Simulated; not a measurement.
GaAs:

```
CELL_PARAMETERS angstrom
2.67506 0.00000 0.00000
0.00000 5.26948 0.00000
0.00000 0.00000 2.82210
ATOMIC_POSITIONS crystal
As 0.00000 0.00000 0.00061
Ga 0.00000 0.50000 0.64939
```

Measurements of this composition are mostly on another form, of space group No. 216.

Base run:

- Program: an electronic-structure code
- Functional: PBE
- Potentials or basis: built-in PAW
- Cutoff: 420 eV (not typed: the program's choice for these potentials)
- k mesh: 10 × 5 × 9
- Occupations: fermi-dirac, width 0.05 eV
- Spin: no spin polarisation

Its results: band gap on the k mesh none (metal or under the smearing width); pressure -0.1 GPa; largest force 0.061 eV/Å.

Problem. The run is repeated on the same cell with these changes: functional from PBE to LDA. What comes out?

Solution. Band gap on the k mesh none (metal or under the smearing width); pressure -5.2 GPa; largest force 0.099 eV/Å.

LDA binds more tightly than PBE, so the same cell stands under less pressure.

Caveats: the PAW data sets come from PBE, with cores solved anew for the run's functional, which leaves a small shift of forces and pressure (some runs).

Wall-clock times with 2 atoms in the input: PBE band structure, 4.2 s; LDA band structure, 5.7 s. They ran on 2 threads of Intel Xeon Platinum 8488C (Sapphire Rapids). Each time covers all that its run computed. The hosts were shared with other jobs. The program was a development build.
